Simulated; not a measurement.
# NbB2: response to a stretch of c alone, part 2 of 2

How does NbB2 answer a stretch of c alone between -4.5 and +4.5 %? At each strain the rest of the cell is held and the atoms relax, within the symmetry that is left.

DFT PBE, scalar-relativistic, plane waves, PAW. Earlier steps stand in the parts before.

**5. The cell strained by -1.5 %**

Input file input.yaml:

```yaml
crystal:
  lattice:
    - [3.108143599, 0.0, 0.0]
    - [-1.5540717995, 2.6917313154, 0.0]
    - [0.0, 0.0, 3.2790266379]
  atoms:
    - { symbol: Nb, position: [0.0, 0.0, 0.0] }
    - { symbol: B, position: [0.3333333333, 0.6666666667, 0.5] }
    - { symbol: B, position: [0.6666666667, 0.3333333333, 0.5] }
basis:
  ecutwfc: 420
kpoints:
  mp_grid: { grid: [15, 15, 12] }
hamiltonian:
  xc: pbe
scf:
  occupations: { method: gaussian, width: 0.1 }
output:
  forces: true
  stress: true
  eigenvalues: true
```

Started as:

```bash
$ dft run input.yaml --threads 1 --pin off --max-ram 1331MiB --backend cpu --events-out ev --progress --plain --runs-dir out
```

What it wrote, shortened:

```text
Warning: RAYON_NUM_THREADS=1 ignored (pool sized by the plan → 1); use --threads N
[...]
Pseudopotentials: kind: paw
Pseudopotential: Nb, paw, valence charge 13, recommended cutoff 420 eV (normal), Nb.paw
Pseudopotential: B, paw, valence charge 3, recommended cutoff 420 eV (normal), B.paw
Functional definition: PBE
[...]
Crystal: 3 atoms, lattice volume = 27.433 Å³
Basis set: ecut = 420 eV, 551 PW (Γ), exchange–correlation on 48×48×48 points (8 copies of the dense FFT grid, shifted against one another)
Bands: 14, of which v1, the nominal top of the filled ones, is band 10 counted from 1 (9 counted from 0)
Symmetry: 24 space group operations
Space group: P6/mmm (ITA 191), of the structure as read, at distance tolerance 3.0e-5 Å
k-points: 189 of 2700
[...]
SCF iter   1: F=—  HF=-4866.298690 eV  |F-HF|=—  |Δ(HF+E_count)|=         —  Δρ=1.52e-3  dr2=5.38e-4  ethr=1.77e-3  ⟨swp⟩=5.2  Hψ=14103  notcnv=0
[...]
SCF iter   6: F=-4866.298387 eV  HF=-4866.298387 eV  |F-HF|=2.60e-9  |Δ(HF+E_count)|=   5.61e-8  Δρ=5.63e-6  dr2=3.89e-9  ethr=5.26e-10  ⟨swp⟩=5.1  Hψ=8817  notcnv=0
[...]
SCF converged after 6 iterations
Free energy (F): -4866.298387 eV
[...]
E sigma→0 (E₀):  -4866.295818 eV
Entropy (-TS):   -0.005138 eV (-1.713 meV/atom)
Fermi energy:    18.673034 eV
[...]
--- Forces (eV/Å), atoms counted from 1 ---
  atom   1  Nb     0.00000000    -0.00000000     0.00000000
  atom   2  B      0.00000000    -0.00000000     0.00000000
  atom   3  B      0.00000000     0.00000000     0.00000000
[...]
--- Stress (GPa, compression-positive) ---
        2.847869       0.000000       0.000000
        0.000000       2.847869       0.000000
        0.000000       0.000000       6.916410
  P = ⅓ Tr σ = 4.2040 GPa (42.040 kbar)
--- Band table (eV; the first three rows and the last of 189) ---
  k-point 0: bands = ["-37.0743", "-13.2503", "-12.8329", "-12.8329", "4.3208", "14.2036", "14.2036", "14.3717", "15.6021", "19.9181", "19.9181", "21.9004", "21.9004", "22.7928"]
[...]
```

Run time: 2.9 s. Hardware: 1 thread of an x86-64 CPU, shared host; peak memory 0.43 GiB.

The cell is held at each strain. Atoms start from the nearest strain of the same sign that is done. Symmetry fixes all atoms here, so a single point is enough.

**6. The cell strained by +1.5 %**

Edit input.yaml of step 5 so:

```diff
@@ -4,3 +4,3 @@
     - [-1.5540717995, 2.6917313154, 0.0]
-    - [0.0, 0.0, 3.2790266379]
+    - [0.0, 0.0, 3.3788954695]
   atoms:
```

Started as:

```bash
$ dft run input.yaml --threads 1 --pin off --max-ram 1331MiB --backend cpu --events-out ev --progress --plain --runs-dir out
```

What it wrote, shortened:

```text
Warning: RAYON_NUM_THREADS=1 ignored (pool sized by the plan → 1); use --threads N
[...]
[... 4 set-up lines as earlier in the session ...]
[...]
Crystal: 3 atoms, lattice volume = 28.269 Å³
Basis set: ecut = 420 eV, 563 PW (Γ), exchange–correlation on 48×48×48 points (8 copies of the dense FFT grid, shifted against one another)
Bands: 14, of which v1, the nominal top of the filled ones, is band 10 counted from 1 (9 counted from 0)
[... 2 set-up lines as earlier in the session ...]
k-points: 189 of 2700
[...]
SCF iter   1: F=—  HF=-4866.298977 eV  |F-HF|=—  |Δ(HF+E_count)|=         —  Δρ=1.35e-3  dr2=2.85e-4  ethr=1.77e-3  ⟨swp⟩=5.2  Hψ=14080  notcnv=0
[...]
SCF iter   6: F=-4866.298764 eV  HF=-4866.298764 eV  |F-HF|=4.65e-9  |Δ(HF+E_count)|=   6.07e-8  Δρ=7.37e-6  dr2=6.95e-9  ethr=5.26e-10  ⟨swp⟩=5.0  Hψ=8679  notcnv=0
[...]
SCF converged after 6 iterations
Free energy (F): -4866.298764 eV
[...]
E sigma→0 (E₀):  -4866.296381 eV
Entropy (-TS):   -0.004766 eV (-1.589 meV/atom)
Fermi energy:    18.038516 eV
[...]
--- Forces (eV/Å), atoms counted from 1 ---
  atom   1  Nb    -0.00000000     0.00000000     0.00000000
  atom   2  B      0.00000000    -0.00000000     0.00000000
  atom   3  B      0.00000000     0.00000000     0.00000000
[...]
--- Stress (GPa, compression-positive) ---
       -2.606376       0.000000       0.000000
        0.000000      -2.606376       0.000000
        0.000000       0.000000      -6.382571
  P = ⅓ Tr σ = -3.8651 GPa (-38.651 kbar)
--- Band table (eV; the first three rows and the last of 189) ---
  k-point 0: bands = ["-37.7466", "-13.9382", "-13.4825", "-13.4825", "3.8786", "13.8560", "13.9375", "13.9375", "14.7605", "19.2500", "19.2500", "20.9408", "20.9408", "22.3831"]
[...]
```

It took 2.7 s on 1 thread of an x86-64 CPU, shared host; peak memory 0.43 GiB.

**7. Strain -3.0 %**

Edit input.yaml of step 6 so:

```diff
@@ -4,3 +4,3 @@
     - [-1.5540717995, 2.6917313154, 0.0]
-    - [0.0, 0.0, 3.3788954695]
+    - [0.0, 0.0, 3.2290922221]
   atoms:
```

Started as:

```bash
$ dft run input.yaml --threads 1 --pin off --max-ram 1331MiB --backend cpu --events-out ev --progress --plain --runs-dir out
```

What it wrote, shortened:

```text
Warning: RAYON_NUM_THREADS=1 ignored (pool sized by the plan → 1); use --threads N
[...]
[... 4 set-up lines as earlier in the session ...]
[...]
Crystal: 3 atoms, lattice volume = 27.016 Å³
Basis set: ecut = 420 eV, 539 PW (Γ), exchange–correlation on 48×48×48 points (8 copies of the dense FFT grid, shifted against one another)
Bands: 14, of which v1, the nominal top of the filled ones, is band 10 counted from 1 (9 counted from 0)
[... 2 set-up lines as earlier in the session ...]
k-points: 189 of 2700
[...]
SCF iter   1: F=—  HF=-4866.271337 eV  |F-HF|=—  |Δ(HF+E_count)|=         —  Δρ=1.59e-3  dr2=6.32e-4  ethr=1.77e-3  ⟨swp⟩=5.2  Hψ=14125  notcnv=0
[...]
SCF iter   6: F=-4866.271023 eV  HF=-4866.271023 eV  |F-HF|=8.10e-9  |Δ(HF+E_count)|=   5.58e-8  Δρ=8.99e-6  dr2=1.09e-8  ethr=5.26e-10  ⟨swp⟩=5.1  Hψ=8566  notcnv=0
[...]
SCF converged after 6 iterations
Free energy (F): -4866.271023 eV
[...]
E sigma→0 (E₀):  -4866.268320 eV
Entropy (-TS):   -0.005406 eV (-1.802 meV/atom)
Fermi energy:    19.001196 eV
[...]
--- Forces (eV/Å), atoms counted from 1 ---
  atom   1  Nb    -0.00000000     0.00000000     0.00000000
  atom   2  B      0.00000000    -0.00000000     0.00000000
  atom   3  B      0.00000000     0.00000000     0.00000000
[...]
--- Stress (GPa, compression-positive) ---
        6.143496       0.000000       0.000000
        0.000000       6.143496       0.000000
        0.000000       0.000000      14.203064
  P = ⅓ Tr σ = 8.8300 GPa (88.300 kbar)
--- Band table (eV; the first three rows and the last of 189) ---
  k-point 0: bands = ["-36.7271", "-12.8922", "-12.4974", "-12.4974", "4.5550", "14.3410", "14.3410", "14.6322", "16.0480", "20.2714", "20.2714", "22.4077", "22.4077", "22.9505"]
[...]
```

Wall time 3 s (1 thread of an x86-64 CPU, shared host); peak memory 0.44 GiB.

**8. Strain +3.0 %**

Edit input.yaml of step 7 so:

```diff
@@ -4,3 +4,3 @@
     - [-1.5540717995, 2.6917313154, 0.0]
-    - [0.0, 0.0, 3.2290922221]
+    - [0.0, 0.0, 3.4288298853]
   atoms:
```

Started as:

```bash
$ dft run input.yaml --threads 1 --pin off --max-ram 1331MiB --backend cpu --events-out ev --progress --plain --runs-dir out
```

What it wrote, shortened:

```text
Warning: RAYON_NUM_THREADS=1 ignored (pool sized by the plan → 1); use --threads N
[...]
[... 4 set-up lines as earlier in the session ...]
[...]
Crystal: 3 atoms, lattice volume = 28.687 Å³
Basis set: ecut = 420 eV, 563 PW (Γ), exchange–correlation on 48×48×48 points (8 copies of the dense FFT grid, shifted against one another)
Bands: 14, of which v1, the nominal top of the filled ones, is band 10 counted from 1 (9 counted from 0)
[... 1 set-up line as earlier in the session ...]
Space group: P6/mmm (ITA 191), of the structure as read, at distance tolerance 3.1e-5 Å
k-points: 189 of 2700
[...]
SCF iter   1: F=—  HF=-4866.275047 eV  |F-HF|=—  |Δ(HF+E_count)|=         —  Δρ=1.39e-3  dr2=2.41e-4  ethr=1.77e-3  ⟨swp⟩=5.1  Hψ=13924  notcnv=0
[...]
SCF iter   6: F=-4866.274944 eV  HF=-4866.274944 eV  |F-HF|=4.02e-9  |Δ(HF+E_count)|=   4.78e-8  Δρ=6.74e-6  dr2=5.86e-9  ethr=5.26e-10  ⟨swp⟩=4.8  Hψ=8326  notcnv=0
[...]
SCF converged after 6 iterations
Free energy (F): -4866.274944 eV
[...]
E sigma→0 (E₀):  -4866.272295 eV
Entropy (-TS):   -0.005296 eV (-1.765 meV/atom)
Fermi energy:    17.728410 eV
[...]
--- Forces (eV/Å), atoms counted from 1 ---
  atom   1  Nb    -0.00000000     0.00000000     0.00000000
  atom   2  B      0.00000000    -0.00000000     0.00000000
  atom   3  B     -0.00000000     0.00000000     0.00000000
[...]
--- Stress (GPa, compression-positive) ---
       -5.172368      -0.000000       0.000000
       -0.000000      -5.172368       0.000000
        0.000000       0.000000     -11.713067
  P = ⅓ Tr σ = -7.3526 GPa (-73.526 kbar)
--- Band table (eV; the first three rows and the last of 189) ---
  k-point 0: bands = ["-38.0704", "-14.2648", "-13.7967", "-13.7967", "3.6696", "13.6020", "13.8075", "13.8075", "14.3619", "18.9354", "18.9354", "20.4858", "20.4858", "22.1655"]
[...]
```

Wall time 2.8 s (1 thread of an x86-64 CPU, shared host); peak memory 0.44 GiB.

**9. Strain -4.5 %**

Edit input.yaml of step 8 so:

```diff
@@ -4,3 +4,3 @@
     - [-1.5540717995, 2.6917313154, 0.0]
-    - [0.0, 0.0, 3.4288298853]
+    - [0.0, 0.0, 3.1791578063]
   atoms:
```

Started as:

```bash
$ dft run input.yaml --threads 1 --pin off --max-ram 1331MiB --backend cpu --events-out ev --progress --plain --runs-dir out
```

What it wrote, shortened:

```text
Warning: RAYON_NUM_THREADS=1 ignored (pool sized by the plan → 1); use --threads N
[...]
[... 4 set-up lines as earlier in the session ...]
[...]
Crystal: 3 atoms, lattice volume = 26.598 Å³
Basis set: ecut = 420 eV, 527 PW (Γ), exchange–correlation on 48×48×48 points (8 copies of the dense FFT grid, shifted against one another)
Bands: 14, of which v1, the nominal top of the filled ones, is band 10 counted from 1 (9 counted from 0)
[... 2 set-up lines as earlier in the session ...]
k-points: 189 of 2700
[...]
SCF iter   1: F=—  HF=-4866.223643 eV  |F-HF|=—  |Δ(HF+E_count)|=         —  Δρ=1.78e-3  dr2=9.16e-4  ethr=1.77e-3  ⟨swp⟩=5.2  Hψ=14168  notcnv=0
[...]
SCF iter   6: F=-4866.223297 eV  HF=-4866.223297 eV  |F-HF|=2.26e-8  |Δ(HF+E_count)|=   6.84e-8  Δρ=1.47e-5  dr2=3.04e-8  ethr=5.26e-10  ⟨swp⟩=5.2  Hψ=9113  notcnv=0
[...]
SCF converged after 6 iterations
Free energy (F): -4866.223297 eV
[...]
E sigma→0 (E₀):  -4866.220853 eV
Entropy (-TS):   -0.004888 eV (-1.629 meV/atom)
Fermi energy:    19.330994 eV
[...]
--- Forces (eV/Å), atoms counted from 1 ---
  atom   1  Nb     0.00000000     0.00000000     0.00000000
  atom   2  B      0.00000000    -0.00000000     0.00000000
  atom   3  B      0.00000000     0.00000000     0.00000000
[...]
--- Stress (GPa, compression-positive) ---
        9.515674       0.000000       0.000000
        0.000000       9.515674       0.000000
        0.000000       0.000000      22.621705
  P = ⅓ Tr σ = 13.8844 GPa (138.844 kbar)
--- Band table (eV; the first three rows and the last of 189) ---
  k-point 0: bands = ["-36.3702", "-12.5206", "-12.1529", "-12.1529", "4.7973", "14.4806", "14.4806", "14.8963", "16.5100", "20.6406", "20.6406", "22.9337", "22.9337", "23.1123"]
[...]
```

It took 2.7 s on 1 thread of an x86-64 CPU, shared host; peak memory 0.44 GiB.

**10. Strain +4.5 %**

Edit input.yaml of step 9 so:

```diff
@@ -4,3 +4,3 @@
     - [-1.5540717995, 2.6917313154, 0.0]
-    - [0.0, 0.0, 3.1791578063]
+    - [0.0, 0.0, 3.4787643011]
   atoms:
```

Started as:

```bash
$ dft run input.yaml --threads 1 --pin off --max-ram 1331MiB --backend cpu --events-out ev --progress --plain --runs-dir out
```

What it wrote, shortened:

```text
Warning: RAYON_NUM_THREADS=1 ignored (pool sized by the plan → 1); use --threads N
[...]
[... 4 set-up lines as earlier in the session ...]
[...]
Crystal: 3 atoms, lattice volume = 29.104 Å³
Basis set: ecut = 420 eV, 563 PW (Γ), exchange–correlation on 48×48×48 points (8 copies of the dense FFT grid, shifted against one another)
Bands: 14, of which v1, the nominal top of the filled ones, is band 10 counted from 1 (9 counted from 0)
[... 2 set-up lines as earlier in the session ...]
k-points: 189 of 2700
[...]
SCF iter   1: F=—  HF=-4866.238632 eV  |F-HF|=—  |Δ(HF+E_count)|=         —  Δρ=1.64e-3  dr2=3.16e-4  ethr=1.77e-3  ⟨swp⟩=5.1  Hψ=13746  notcnv=0
[...]
SCF iter   6: F=-4866.238577 eV  HF=-4866.238577 eV  |F-HF|=2.90e-9  |Δ(HF+E_count)|=   3.16e-8  Δρ=5.62e-6  dr2=4.13e-9  ethr=4.08e-10  ⟨swp⟩=3.1  Hψ=10190  notcnv=0
[...]
SCF converged after 6 iterations
Free energy (F): -4866.238577 eV
[...]
E sigma→0 (E₀):  -4866.235717 eV
Entropy (-TS):   -0.005719 eV (-1.906 meV/atom)
Fermi energy:    17.416971 eV
[...]
--- Forces (eV/Å), atoms counted from 1 ---
  atom   1  Nb    -0.00000000    -0.00000000     0.00000000
  atom   2  B     -0.00000000    -0.00000000     0.00000000
  atom   3  B      0.00000000     0.00000000     0.00000000
[...]
--- Stress (GPa, compression-positive) ---
       -7.752783      -0.000000       0.000000
       -0.000000      -7.752783       0.000000
        0.000000       0.000000     -16.047781
  P = ⅓ Tr σ = -10.5178 GPa (-105.178 kbar)
--- Band table (eV; the first three rows and the last of 189) ---
  k-point 0: bands = ["-38.3850", "-14.5779", "-14.1038", "-14.1038", "3.4680", "13.3510", "13.6788", "13.6788", "13.9768", "18.6340", "18.6340", "20.0460", "20.0460", "21.9580"]
[...]
```

It took 4.8 s on 1 thread of an x86-64 CPU, shared host; peak memory 0.44 GiB.

**11. Energy and stress against strain (a metal throughout)**

```
strain (%)  ΔE (meV/atom)  a (Å)  b (Å)  c (Å)    σxx    σyy     σzz
      -4.5           28.1  3.108  3.108  3.179   9.52   9.52   22.62
      -3.0           12.3  3.108  3.108  3.229   6.14   6.14   14.20
      -1.5            3.1  3.108  3.108  3.279   2.85   2.85    6.92
      +0.0            0.0  3.108  3.108  3.329  -0.02  -0.02   -0.03
      +1.5            2.9  3.108  3.108  3.379  -2.61  -2.61   -6.38
      +3.0           10.9  3.108  3.108  3.429  -5.17  -5.17  -11.71
      +4.5           23.1  3.108  3.108  3.479  -7.75  -7.75  -16.05
```

ΔE is over the unstrained cell. Stress in GPa, positive in compression, on the Cartesian axes of the input. 

**12. What came out**

The summary covers parts 1 to 2. Changes of volume or cell count from the first structure of part 1.

| quantity | value |
| --- | --- |
| relaxed cell | a = 3.108 Å, b = 3.108 Å, c = 3.329 Å, α = 90.00°, β = 90.00°, γ = 120.00° |
| space group (0.01 Å) | P6/mmm (No. 191) |
| volume | 9.28 Å³/atom |
| formation energy (elements from runs with the same settings, not shown) | -0.73 eV/atom |
| largest energy cost | 28.1 meV/atom at -4.5 % |
| (1/V) d²E/dε² at zero strain, cubic fit | 435 GPa |

What this shows: The relaxed volume is 0.7 % smaller than at the start. A measured lattice constant a of NbB2 is 3.1125 Å (powder; “Evidence of unconventional superconductivity in the Ni-doped NbB2 system”, 2018, arxiv:1810.09976); the calculated 3.108 Å misses it by -0.1 %. 3 values of this kind are on record (3.1024 to 3.1125 Å); this one was drawn at random among those near their median, those with a stated uncertainty first. A measured lattice constant c of NbB2 is 3.2653 Å (powder; “Evidence of unconventional superconductivity in the Ni-doped NbB2 system”, 2018, arxiv:1810.09976); the calculated 3.329 Å misses it by +1.9 %. 2 values of this kind are on record (3.2653 to 3.267 Å); this one was drawn at random, those with a stated uncertainty first. 1 more, off the median of the measured values, is set aside. That is the cell relaxed with PBE, without thermal expansion or zero-point motion. From the curvature follows the elastic constant along c at held a and b: 435 GPa. Compression by 4.5 % costs 28.1 meV/atom and stretching 23.1.
